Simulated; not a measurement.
## TlF: do energies and stresses tell the same story?

The calculation used DFT r2SCAN, scalar-relativistic, plane waves, PAW.

Settings: cutoff 500 eV, Γ-centred mesh 8×8×8 on the computed 2-atom cell, Gaussian smearing of 0.02 eV; no spin polarisation.

Relaxed cell: Fm-3m, a = 5.566 Å, b = 5.566 Å, c = 5.566 Å, α = 90.00°, β = 90.00°, γ = 90.00°, 2 atoms in the primitive cell. Whether it is the stable form of this composition wasn't checked.

Energies at zero smearing and pressures from the stress tensor, at volumes with shape and atoms relaxed:
```
V (Å³/atom) E − E(first) (meV/atom) P (GPa)
     20.265                     0.00     2.82
     20.912                    -8.19     1.28
     21.558                   -10.70     0.00
     22.205                    -8.46    -1.07
     22.852                    -2.29    -1.96
```

**Question.** Check P = −dE/dV between neighbouring volumes, and get the bulk modulus from the pressures alone.

**Answer.** With 1 eV/Å³ = 160.2 GPa:
```csv
middle V (Å³/atom),−ΔE/ΔV (GPa),mean P (GPa)
20.588,2.029,2.052
21.235,0.621,0.640
21.882,-0.553,-0.536
22.528,-1.529,-1.517
```

The two differ by 0.02 GPa at most. The mean of two end pressures misses the average over a step by about ΔV² P″/12, up to 0.02 GPa here; with that taken off 0.00 GPa remains. Around V = 21.558 Å³/atom, the two neighbours give B = −V ΔP/ΔV = 21.558 × 2.35 / 1.293 = 39.2 GPa, against B0 = 39.0 GPa from the Birch–Murnaghan fit of the energies.

Spin–orbit coupling is left out, which can shift energies with elements as heavy as these.

Wall time of the runs with 2 atoms in the input, where recorded: r2SCAN fixed-volume relaxation (4 runs), 15 to 16 s each; r2SCAN single point, 33 s; r2SCAN cell relaxation, 47 s. They ran on one thread (processor not recorded). Launch command: `dft run input.yaml --threads 1 --pin off --max-ram 2560MiB --backend cpu --events-out ev --progress --plain --runs-dir out`. Each time covers all that its run computed. The program was a development build.
